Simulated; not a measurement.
The system is GaCo.

```
Ga Co
1.0
     2.87800    0.00000    0.00000
     0.00000    2.87800    0.00000
     0.00000    0.00000    2.87800
Ga Co
1 1
Direct
  0.50000 0.50000 0.50000
  0.00000 0.00000 0.00000
```

Base run:

```yaml
Program: an electronic-structure code
Functional: PBE
Potentials_or_basis: built-in PAW
Cutoff: "420 eV (not typed: the program's choice for these potentials)"
k_mesh: 8 × 8 × 8
Occupations: fermi-dirac, width 0.05 eV
Spin: collinear spin, ferromagnetic start
Starting_moments: "[0.0, 1.0] μB"
Fixed_moment: 1 μB
```

Its results: pressure 5.4 GPa; site moments Ga -0.01; Co +1.01 μB.

Problem. The run is repeated on the same cell with these changes: fixed moment from 1 μB to 4 μB; moments at the start from [0.0, 1.0] to [0.0, 4.0]. What comes out?

Solution. Pressure 56.8 GPa; site moments Ga +0.44; Co +2.91 μB.

Caveats: the total moment is fixed, so each spin has its own Fermi level; the thresholds are loose for stress; the pressure on the cell as given is tens of GPa (some runs).

Of two timed runs behind this (PBE single point; inputs of 2 atoms), the shorter took 2.1 s of wall time and the longer 2.6 s, on 2 threads of AMD EPYC 7R43 (Zen 3). The hosts were shared with other jobs. The program was a development build.
